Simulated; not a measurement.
HgS:

```
CELL_PARAMETERS angstrom
0.00000 2.79076 2.79076
2.79076 0.00000 2.79076
2.79076 2.79076 0.00000
ATOMIC_POSITIONS crystal
Hg 0.00000 0.00000 0.00000
S 0.50000 0.50000 0.50000
```

Measurements of this composition are mostly on another form, of space group No. 152.

Base run:

```yaml
Program: an electronic-structure code
Functional: PBE0
Potentials_or_basis: all-electron PAW datasets made for the crystal
Cutoff: 290 eV (chosen from the basis error)
k_mesh: 6 × 6 × 6
Occupations: fermi-dirac, width 0.05 eV
Spin: no spin polarisation
```

Its results: band gap on the k mesh none (metal or under the smearing width); pressure -2.7 GPa.

Task: The run is repeated on the same cell with these changes: functional from PBE0 to PBEsol; cutoff from 290 eV (chosen from the basis error) to 260 eV (chosen from the basis error). What comes out?

Result: Band gap on the k mesh none (metal or under the smearing width); pressure -4.6 GPa.

Caveats: the k mesh is thin for a metal, which can move the energy by tens of meV per atom.

The runs don't all hold the same shells in valence.

Wall time of the runs with 2 atoms in the input: PBEsol single point, 2.7 s; PBE0 single point, 97 s. They ran on 2 threads of Arm Neoverse V2. Each time covers all that its run computed. The hosts were shared, so the times are rough. The program was a development build.
